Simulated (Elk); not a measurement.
# Sn2Ir (Fm-3m) in Elk: a series of runs, part 2 of 2

Elk 11.2.3 (patched build).

### 3 Bands dos, PBEsol

File elk.in:

```
tasks
  0
  21
  10

xctype
  22

rgkmax
  8.0

gmaxvr
  14.0

lmaxapw
  9

lmaxo
  8

nrmtscf
  1.5

nempty
  8

epspot
  1e-06

epsengy
  1e-05

maxscl
  120

stype
  3

swidth
  0.001837466

wplot
  200 100 1
  -0.6 0.5

plot1d
  10 80
  0.0 0.0 0.0
  0.5 0.0 0.5
  0.5 0.25 0.75
  0.375 0.375 0.75
  0.0 0.0 0.0
  0.5 0.5 0.5
  0.625 0.25 0.625
  0.5 0.25 0.75
  0.5 0.5 0.5
  0.375 0.375 0.75

sppath
  './'

avec
  0.00000000000 5.98854208894 5.98854208894
  5.98854208894 0.00000000000 5.98854208894
  5.98854208894 5.98854208894 0.00000000000

atoms
  2
  'Ir.in'
  1
  0.0000000000 0.0000000000 0.0000000000   0.000 0.000 0.000
  'Sn.in'
  2
  0.7500000000 0.7500000000 0.7500000000   0.000 0.000 0.000
  0.2500000000 0.2500000000 0.2500000000   0.000 0.000 0.000

ngridk
  6 6 6
```

File Ir.in:

```
 'Ir'                                       : spsymb
 'iridium'                                  : spname
  -77.0000                                  : spzn
   350390.1562                              : spmass
  0.227921E-06    2.5200    45.0507    700    : rminsp, rmt, rmaxsp, nrmt
  22                                        : nstsp
   1   0   1   2.00000  T                   : nsp, lsp, ksp, occsp, spcore
   2   0   1   2.00000  T
   2   1   1   2.00000  T
   2   1   2   4.00000  T
   3   0   1   2.00000  T
   3   1   1   2.00000  T
   3   1   2   4.00000  T
   3   2   2   4.00000  T
   3   2   3   6.00000  T
   4   0   1   2.00000  T
   4   1   1   2.00000  T
   4   1   2   4.00000  T
   4   2   2   4.00000  T
   4   2   3   6.00000  T
   4   3   3   6.00000  F
   4   3   4   8.00000  F
   5   0   1   2.00000  T
   5   1   1   2.00000  F
   5   1   2   4.00000  F
   5   2   2   4.00000  F
   5   2   3   3.00000  F
   6   0   1   2.00000  F
   1                                        : apword
    0.1500   0  F                           : apwe0, apwdm, apwve
   0                                        : nlx
   7                                        : nlorb
   0   2                                    : lorbl, lorbord
    0.1500   0  F                           : lorbe0, lorbdm, lorbve
    0.1500   1  F
   1   2                                    : lorbl, lorbord
    0.1500   0  F                           : lorbe0, lorbdm, lorbve
    0.1500   1  F
   2   2                                    : lorbl, lorbord
    0.1500   0  F                           : lorbe0, lorbdm, lorbve
    0.1500   1  F
   3   2                                    : lorbl, lorbord
    0.1500   0  F                           : lorbe0, lorbdm, lorbve
    0.1500   1  F
   3   2                                    : lorbl, lorbord
    0.1500   0  F                           : lorbe0, lorbdm, lorbve
   -2.2294   0  T
   1   2                                    : lorbl, lorbord
    0.1500   0  F                           : lorbe0, lorbdm, lorbve
   -1.8716   0  T
   2   2                                    : lorbl, lorbord
    0.1500   0  F                           : lorbe0, lorbdm, lorbve
   -0.2478   0  T
```

File Sn.in:

```
 'Sn'                                       : spsymb
 'tin'                                      : spname
  -50.0000                                  : spzn
   216395.0922                              : spmass
  0.282843E-06    2.3400    49.2770    600    : rminsp, rmt, rmaxsp, nrmt
  17                                        : nstsp
   1   0   1   2.00000  T                   : nsp, lsp, ksp, occsp, spcore
   2   0   1   2.00000  T
   2   1   1   2.00000  T
   2   1   2   4.00000  T
   3   0   1   2.00000  T
   3   1   1   2.00000  T
   3   1   2   4.00000  T
   3   2   2   4.00000  T
   3   2   3   6.00000  T
   4   0   1   2.00000  T
   4   1   1   2.00000  F
   4   1   2   4.00000  F
   4   2   2   4.00000  F
   4   2   3   6.00000  F
   5   0   1   2.00000  F
   5   1   1   1.00000  F
   5   1   2   1.00000  F
   1                                        : apword
    0.1500   0  F                           : apwe0, apwdm, apwve
   0                                        : nlx
   5                                        : nlorb
   0   2                                    : lorbl, lorbord
    0.1500   0  F                           : lorbe0, lorbdm, lorbve
    0.1500   1  F
   1   2                                    : lorbl, lorbord
    0.1500   0  F                           : lorbe0, lorbdm, lorbve
    0.1500   1  F
   2   2                                    : lorbl, lorbord
    0.1500   0  F                           : lorbe0, lorbdm, lorbve
    0.1500   1  F
   1   2                                    : lorbl, lorbord
    0.1500   0  F                           : lorbe0, lorbdm, lorbve
   -3.1993   0  T
   2   2                                    : lorbl, lorbord
    0.1500   0  F                           : lorbe0, lorbdm, lorbve
   -0.9327   0  T
```

Potentials or basis: APW+lo.

Command:

```console
$ OMP_NUM_THREADS=4 elk
```

INFO.OUT:

```text
┌─────────────────────────┐
│ Elk code version 11.2.3 │
└─────────────────────────┘

All units are atomic (Hartree, Bohr, etc.)

┌─────────────────────────────────────────────────┐
│ Ground-state run starting from atomic densities │
└─────────────────────────────────────────────────┘

Lattice vectors :
   0.000000000       5.988542089       5.988542089
   5.988542089       0.000000000       5.988542089
   5.988542089       5.988542089       0.000000000

Reciprocal lattice vectors :
 -0.5246005801      0.5246005801      0.5246005801
  0.5246005801     -0.5246005801      0.5246005801
  0.5246005801      0.5246005801     -0.5246005801

Unit cell volume      :    429.5298144
Brillouin zone volume :   0.5774924234

Muffin-tin inner radius fraction :   0.1000000000E-01

Nuclei treated as point charges

Species : 1 (Ir)
 parameters loaded from : Ir.in
 name : iridium
 nuclear charge    :   -77.00000000
 electronic charge :    77.00000000
 atomic mass :    350390.1562
 muffin-tin radius :    2.520000000
 number of radial points in muffin-tin :   1049
 inner part over the whole radius :   0.9892160503E-02
 number on inner part of muffin-tin    :    758
 approximate nuclear radius :   0.1024342351E-03
 number of mesh points to nuclear radius :    412
 atomic positions (lattice), magnetic fields (Cartesian) :
  1 :   0.00000000  0.00000000  0.00000000    0.00000000  0.00000000  0.00000000

Species : 2 (Sn)
 parameters loaded from : Sn.in
 name : tin
 nuclear charge    :   -50.00000000
 electronic charge :    50.00000000
 atomic mass :    216395.0922
 muffin-tin radius :    2.340000000
 number of radial points in muffin-tin :    897
 inner part over the whole radius :   0.9930300306E-02
 number on inner part of muffin-tin    :    644
 approximate nuclear radius :   0.8828114845E-04
 number of mesh points to nuclear radius :    338
 atomic positions (lattice), magnetic fields (Cartesian) :
  1 :  -0.25000000 -0.25000000 -0.25000000    0.00000000  0.00000000  0.00000000
  2 :   0.25000000  0.25000000  0.25000000    0.00000000  0.00000000  0.00000000

Total number of atoms per unit cell :    3
Total muffin-tin volume :    174.3743767
 ratio of muffin-tin to unit cell volume :   0.4059657114

Spin treatment :
 spin-unpolarised

Number of Bravais lattice symmetries :   48
Number of crystal symmetries         :   48
Crystal has inversion symmetry
Real symmetric eigensolver will be used

k-point grid :      6     6     6
k-point offset :    0.000000000       0.000000000       0.000000000
k-point set is reduced with full crystal symmetry group
Total number of k-points :       16

Muffin-tin radius times maximum |G+k| :    8.000000000
 using average radius
Maximum |G+k| for APW functions       :    3.333333333
Maximum (1/2)|G+k|²                   :    5.555555556
Maximum |G| for potential and density :    14.00000000
Constant for pseudocharge density :    9
 order of it for each species :   16  16
 order of it for pair densities of each species (exact exchange by exxq0 0: 18) :   14  12
Radial integration step length :    1

G-vector grid sizes :     40    40    40
Number of G-vectors :    19891

Maximum angular momentum used for
 APW functions            :    9
 outer part of muffin-tin :    8
 inner part of muffin-tin :    2

Total nuclear charge    :   -177.0000000
Total core charge       :    108.0000000
Total valence charge    :    69.00000000
Total excess charge     :    0.000000000
Total electronic charge :    177.0000000

Effective Wigner radius, rₛ :   0.8336373152

Number of empty states         :     24
Total number of valence states :     59
Total number of core states    :    108

Third-order local-orbitals added for an l without core states : T
Total number of local-orbitals :     72

Exchange-correlation functional :     22     0     0
 PBEsol, Phys. Rev. Lett. 100, 136406 (2008)
 gradient requirement :    1
 generalised gradient approximation (GGA)

Smearing type :    3
[... 16 lines left out ...]

Energies :
 Fermi                       :     0.18651375130268
 sum of occupied eigenvalues :     -18428.206702847
 electron kinetic            :      33346.741278237
 core electron kinetic       :      32107.221841165
 Coulomb                     :     -62884.072253344
 Coulomb potential           :     -50867.861267961
 nuclear-nuclear             :     -2834.8484053847
 electron-nuclear            :     -69292.764593768
 Madelung                    :     -37450.141619364
 xc potential                :     -907.08671312253
 exchange                    :     -658.03044794462
 correlation                 :     -11.413841140546
 electron entropic           :    -0.48448047279176E-03
 total energy                :     -30206.775748673

Density of states at Fermi energy :    48.33225294
 (states/Hartree/unit cell)

Estimated indirect band gap :   0.3230829657E-02
 from k-point 6 to k-point 6
Estimated direct band gap   :   0.3230829657E-02
 at k-point 6

Charges :
 core                        :    108.0000000
 valence                     :    69.00000000
 interstitial                :    6.034875696
 muffin-tins (core leakage)
  species : 1 (Ir)
   atom 1                    :    76.24887203     (  0.1072835201E-02)
  species : 2 (Sn)
   atom 1                    :    47.35812613     (  0.3286269886E-03)
   atom 2                    :    47.35812613     (  0.3286269886E-03)
 total in muffin-tins        :    170.9651243
 total calculated charge     :    176.9983552
 total charge                :    177.0000000
 error                       :   0.1644836698E-02

┌─────────────────┐
│ Loop number : 2 │
└─────────────────┘

Energies :
 Fermi                       :     0.18814645156750
 sum of occupied eigenvalues :     -18427.968186730
 electron kinetic            :      33346.228264443
 core electron kinetic       :      32107.008812225
 Coulomb                     :     -62884.012238347
 Coulomb potential           :     -50868.276156046
 nuclear-nuclear             :     -2834.8484053847
 electron-nuclear            :     -69292.212234681
 Madelung                    :     -37449.874160324
 xc potential                :     -905.92029512684
 exchange                    :     -658.02266878863
 correlation                 :     -11.413758114921
 electron entropic           :    -0.49479889682415E-03
 total energy                :     -30207.220895607

Density of states at Fermi energy :    49.57458212
 (states/Hartree/unit cell)

Estimated indirect band gap :   0.2985841085E-02
 from k-point 6 to k-point 6
Estimated direct band gap   :   0.2985841085E-02
 at k-point 6

Charges :
 core                        :    108.0000000
 valence                     :    69.00000000
 interstitial                :    6.045410464
 muffin-tins (core leakage)
  species : 1 (Ir)
   atom 1                    :    76.22873675     (  0.1074051633E-02)
  species : 2 (Sn)
   atom 1                    :    47.36292639     (  0.3283413814E-03)
   atom 2                    :    47.36292639     (  0.3283413814E-03)
 total in muffin-tins        :    170.9545895
 total calculated charge     :    176.9983541
 total charge                :    177.0000000
 error                       :   0.1645907261E-02

RMS change in Kohn-Sham potential (target) :   0.1255897701     (  0.1000000000E-05)
Absolute change in total energy (target)   :   0.4451469339     (  0.1000000000E-04)

[... 15 loops left out; their totals and residuals stand in TOTENERGY.OUT and RMSDVS.OUT ...]

┌──────────────────┐
│ Loop number : 18 │
└──────────────────┘

Energies :
 Fermi                       :     0.33345406347934
 sum of occupied eigenvalues :     -18408.034062676
 electron kinetic            :      33349.978326409
 core electron kinetic       :      32108.580675559
 Coulomb                     :     -62886.382009836
 Coulomb potential           :     -50877.033041350
 nuclear-nuclear             :     -2834.8484053847
 electron-nuclear            :     -69287.735495251
 Madelung                    :     -37447.865489161
 xc potential                :     -880.97934773475
 exchange                    :     -658.00463048603
 correlation                 :     -11.413521298217
 electron entropic           :    -0.60333701817101E-03
 total energy                :     -30205.822438549

Density of states at Fermi energy :    60.77242081
 (states/Hartree/unit cell)

Estimated indirect band gap :   0.2381221571E-02
 from k-point 6 to k-point 6
Estimated direct band gap   :   0.2381221571E-02
 at k-point 6

Charges :
 core                        :    108.0000000
 valence                     :    69.00000000
 interstitial                :    6.294596373
 muffin-tins (core leakage)
  species : 1 (Ir)
   atom 1                    :    75.66290799     (  0.1042851312E-02)
  species : 2 (Sn)
   atom 1                    :    47.52124782     (  0.3148705869E-03)
   atom 2                    :    47.52124782     (  0.3148705869E-03)
 total in muffin-tins        :    170.7054036
 total calculated charge     :    176.9983954
 total charge                :    177.0000000
 error                       :   0.1604612129E-02

RMS change in Kohn-Sham potential (target) :   0.4440307299E-07 (  0.1000000000E-05)
Absolute change in total energy (target)   :   0.8151873772E-05 (  0.1000000000E-04)

Convergence targets achieved

┌──────────────────┐
│ Loop number : 19 │
└──────────────────┘

Energies :
 Fermi                       :     0.33345409052144
 sum of occupied eigenvalues :     -18408.034059463
 electron kinetic            :      33349.978331230
 core electron kinetic       :      32108.580678381
 Coulomb                     :     -62886.382012017
 Coulomb potential           :     -50877.033041095
 nuclear-nuclear             :     -2834.8484053847
 electron-nuclear            :     -69287.735499923
 Madelung                    :     -37447.865491469
 xc potential                :     -880.97934959766
 exchange                    :     -658.00463054751
 correlation                 :     -11.413521298305
 electron entropic           :    -0.60333705172458E-03
 total energy                :     -30205.822435970

Density of states at Fermi energy :    60.77242555
 (states/Hartree/unit cell)

Estimated indirect band gap :   0.2381220970E-02
 from k-point 6 to k-point 6
Estimated direct band gap   :   0.2381220970E-02
 at k-point 6

Charges :
 core                        :    108.0000000
 valence                     :    69.00000000
 interstitial                :    6.294596360
 muffin-tins (core leakage)
  species : 1 (Ir)
   atom 1                    :    75.66290800     (  0.1042851265E-02)
  species : 2 (Sn)
   atom 1                    :    47.52124782     (  0.3148705874E-03)
   atom 2                    :    47.52124782     (  0.3148705874E-03)
 total in muffin-tins        :    170.7054036
 total calculated charge     :    176.9983954
 total charge                :    177.0000000
 error                       :   0.1604612093E-02

┌──────────────────────────────┐
│ Self-consistent loop stopped │
└──────────────────────────────┘

Warning : core states of species 1 leak from the muffin-tin :   0.1042851265E-02

Warning : core states of species 2 leak from the muffin-tin :   0.3148705874E-03

Wrote STATE.OUT
```

Results:

| Property | Result |
| --- | --- |
| Free energy | -821942.3012 eV |
| Band gap along the path | none (metal or under the smearing width) |
| Density of states at the Fermi level | 2.23 states/eV per cell |

Levels at the corners of the path, in eV from the Fermi level:
```csv
point,band 32,band 33,band 34,band 35,band 36,band 37,band 38,band 39
Γ,-2.17,-2.17,3.59,3.59,3.59,3.92,3.92,3.92
X,-2.52,-2.52,-2.22,-2.00,1.28,3.31,8.18,8.18
W,-2.54,-2.50,-2.05,-0.84,3.37,3.37,5.46,5.84
K,-2.75,-2.22,-1.55,-1.21,1.86,4.65,5.61,5.99
Γ,-2.17,-2.17,3.59,3.59,3.59,3.92,3.92,3.92
L,-2.10,-2.10,-0.08,-0.08,1.26,2.58,4.15,4.15
U,-2.75,-2.22,-1.55,-1.21,1.86,4.65,5.61,5.99
W,-2.54,-2.50,-2.05,-0.84,3.37,3.37,5.46,5.84
L,-2.10,-2.10,-0.08,-0.08,1.26,2.58,4.15,4.15
K,-2.75,-2.22,-1.55,-1.21,1.86,4.65,5.61,5.99
```

States per cell in windows of 1 eV (zero at the Fermi level; states under -8 eV left out):
```csv
from (eV),total,Ir1_d,Sn2_p,Sn3_p,Sn2_s,Sn3_s,Ir1_s
-8.0,1.41,0.16,0.02,0.02,0.28,0.28,0.00
-7.0,0.49,0.10,0.01,0.01,0.08,0.08,0.00
-6.0,0.56,0.08,0.05,0.05,0.02,0.02,0.06
-5.0,2.48,0.87,0.20,0.20,0.02,0.02,0.08
-4.0,2.58,1.10,0.18,0.18,0.02,0.02,0.09
-3.0,3.38,2.34,0.07,0.07,0.01,0.01,0.04
-2.0,2.36,1.34,0.08,0.08,0.04,0.04,0.07
-1.0,1.90,0.73,0.14,0.14,0.03,0.03,0.02
0.0,0.64,0.15,0.06,0.06,0.02,0.02,0.01
1.0,1.64,0.45,0.11,0.11,0.13,0.13,0.01
2.0,0.62,0.18,0.04,0.04,0.05,0.05,0.01
3.0,1.71,0.31,0.12,0.12,0.08,0.08,0.08
4.0,1.73,0.39,0.20,0.20,0.02,0.02,0.07
5.0,2.45,0.29,0.32,0.32,0.02,0.02,0.15
6.0,1.64,0.13,0.21,0.21,0.01,0.01,0.05
7.0,1.22,0.08,0.12,0.12,0.01,0.01,0.03
```

Caveat: spin-orbit coupling is left out, which moves the levels of the heavy elements; some core charge leaks from the spheres.
